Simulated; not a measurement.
**SCF questions for Co**

Co is taken as an experimental structure (space group P6_3/mmc), 2 atoms in the cell. Source: COD entry 9011616; it may be a high-temperature, high-pressure or metastable form.

```
Co
1.0
     2.52700    0.00000    0.00000
    -1.26350    2.18845    0.00000
     0.00000    0.00000    4.11900
Co
2
Cartesian
  0.0000 1.4590 1.0297
  1.2635 0.7295 3.0892
```

Atoms are numbered from 1 in the order listed.

All numbers below come from DFT, PBE, PAW, plane waves, scalar-relativistic (development build ahead of 0.2.0).

```json
{
 "Plane-wave cutoff": "420 eV",
 "k-point mesh": "11×11×6 (Γ-centred)",
 "Occupations": "Fermi–Dirac smearing, 0.1 eV",
 "Spin": "collinear, starting moments Co1 3.00, Co2 3.00 μB"
}
```

Moments by site are taken inside atomic spheres; the rest lies between them.

The starting density is a sum of atomic densities. β is the mixing step of the charge; the magnetisation has a step of its own, which the program sets unless it is named.

Only one magnetic start was run, with no search, so the state need not be the lowest.

Default run: converged in 9 iterations, ferromagnetic, site moments Co1 1.69, Co2 1.69 μB, total 3.22 μB per cell, no gap on the k-mesh. The search for lower states is off, and runs that name a mixer don't switch to direct minimisation.

Task: Outcome with one k-point (Gamma), no switch to direct minimisation (limit 80 iterations)?

Result: Converged in 10 iterations: free energy shifted by -3081 meV/atom, pressure 13.4 GPa against -9.4, moments Co1 2.66, Co2 2.66 μB against Co1 1.69, Co2 1.69.

Task: What happens with cutoff 180 eV (limit 80 iterations)?

Result: Converged in 11 iterations: free energy shifted by +40864 meV/atom, so these numbers say nothing of the material, pressure -147.7 GPa against -9.4, moments Co1 1.08, Co2 1.08 μB against Co1 1.69, Co2 1.69.

Task: Change to Broyden, β 0.7, history 4, no preconditioner (limit 80 iterations). Does it converge, and to what?

Result: Converged in 13 iterations: the same free energy.

Task: Rank these settings by the iterations they needed, fewest first.
A. Broyden, β 0.4, magnetisation mixing 1.6
B. default SCF settings
C. Broyden, β 0.7, history 4, no preconditioner
D. linear mixing, β 0.3, no preconditioner

Result: B (9), C (13), A (14), D (37).

Time and hardware: 6 timed runs behind this (inputs of 2 atoms) took 0.36 to 6.7 s of wall time each (median 2.6 s), on 2 threads of Arm Neoverse V1. Launch command: `dft run input.yaml --threads 2 --pin off --max-ram 5120MiB --backend cpu --events-out ev --progress --plain --runs-dir out`. The hosts were shared with other jobs.
